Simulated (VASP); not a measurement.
The system is SiO2.

```
Si O
1.0
     5.06052    0.00000    0.00000
    -2.53026    4.38254    0.00000
     0.00000    0.00000    5.54135
Si O
3 6
Direct
  0.50000 0.00000 0.00000
  0.50000 0.50000 0.66667
  0.00000 0.50000 0.33333
  0.20861 0.79139 0.16667
  0.20861 0.41721 0.50000
  0.41721 0.20861 0.83333
  0.79139 0.20861 0.16667
  0.79139 0.58279 0.50000
  0.58279 0.79139 0.83333
```

The cell comes from a database or a generator and needn't be the stable form of this composition.

| Item | Value |
| --- | --- |
| Program | VASP 6.6.1 |
| Task | relaxation of cell and atoms |
| Functional | optB88-vdW |
| Potentials or basis | VASP PAW PBE potentials, release 64 (Si, O) |
| Cutoff | 600 eV |
| k mesh | 5 × 5 × 4 |
| Occupations | fermi-dirac, width 0.05 eV |
| Spin | no spin polarisation |

At the start: pressure 3.4 GPa; volume 13.66 Å³/atom.

Task: Where does the relaxation end?

Result: Over 9 steps the energy falls by 3.1 meV/atom and the volume is 13.86 Å³/atom (+1.5 %); space group P6_422 (No. 181, to 0.05 Å).

Step by step:
```tsv
step	energy change (eV)	largest force (eV/Å)	pressure (GPa)	volume (Å³)
1	0.0000	0.2447	3.41	122.90
2	0.0212	0.1871	-4.51	128.14
3	-0.0266	0.0546	-0.14	125.10
4	-0.0266	0.0583	-0.07	125.05
5	-0.0274	0.0405	-0.04	124.93
6	-0.0280	0.0106	0.03	124.71
7	-0.0280	0.0018	0.05	124.65
8	-0.0281	0.0054	-0.09	124.74
9	-0.0281	0.0027	-0.03	124.71
```

Final structure:
```
CELL_PARAMETERS angstrom
5.08411 0.00000 0.00000
-2.54205 4.40297 0.00000
0.00000 0.00000 5.57108
ATOMIC_POSITIONS crystal
Si 0.50000 0.00000 0.00000
Si 0.50000 0.50000 0.66667
Si 0.00000 0.50000 0.33333
O 0.20714 0.79286 0.16667
O 0.20714 0.41428 0.50000
O 0.41428 0.20714 0.83333
O 0.79286 0.20714 0.16667
O 0.79286 0.58572 0.50000
O 0.58572 0.79286 0.83333
```

Caveat: the PAW data sets were made with another functional, which shifts forces and pressure a little.

Time and hardware: the optB88-vdW cell relaxation behind this (9 atoms in its input) took 12 min of wall time on one MPI rank of Intel Xeon Platinum 8488C (Sapphire Rapids). The command was `mpirun -np 1 vasp_std > vasp.out`. The host was shared with other jobs.
